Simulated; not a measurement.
Runs of the program on KMgF3. Symmetry: Pm-3m, No. 221, cubic system. Conventional cell: a = 3.986 Å, b = 3.986 Å, c = 3.986 Å, α = 90.00°, β = 90.00°, γ = 90.00°. K (site symmetry m-3m) is surrounded by 12 F at 2.82 Å. Around Mg (site symmetry m-3m) lie 6 F at 1.99 Å. Around F (site symmetry 4/mmm) lie 2 Mg at 1.99 Å.

```tsv
task	level	cutoff (eV)	basis error allowed	gap on the mesh (eV)	pressure (GPa)
band structure	PBE	334	0.002 eV/atom	7.36	3.8
band structure	LDA	333	0.002 eV/atom	7.00	-4.4
single point	PBEsol	363	0.001 eV/atom	7.17	0.3
band structure	PBEsol	333	0.002 eV/atom	7.17	0.3
band structure	r2SCAN	334	0.002 eV/atom	(a)	(b)
```

Alike in all rows: potentials or basis all-electron LAPW, scalar-relativistic; no spin polarisation; cell as given; k mesh 7 × 7 × 7; smearing fermi-dirac 0.05 eV.

Problem. Fill in the values left out.

Solution. (a) 8.30; (b) -0.4.

Caveats: an odd mesh through Γ misses points on the zone boundary, where band edges often lie (some runs).

Not every run made on this cell is shown here.

Run times: 5 timed runs behind this (inputs of 5 atoms) took 5 to 16 s of wall time each (median 8.9 s), on 4 threads of Intel Xeon Platinum 8259CL (Skylake/Cascade Lake) or Intel Xeon Platinum 8375C (Ice Lake). The hosts were shared, and the program was a development build.
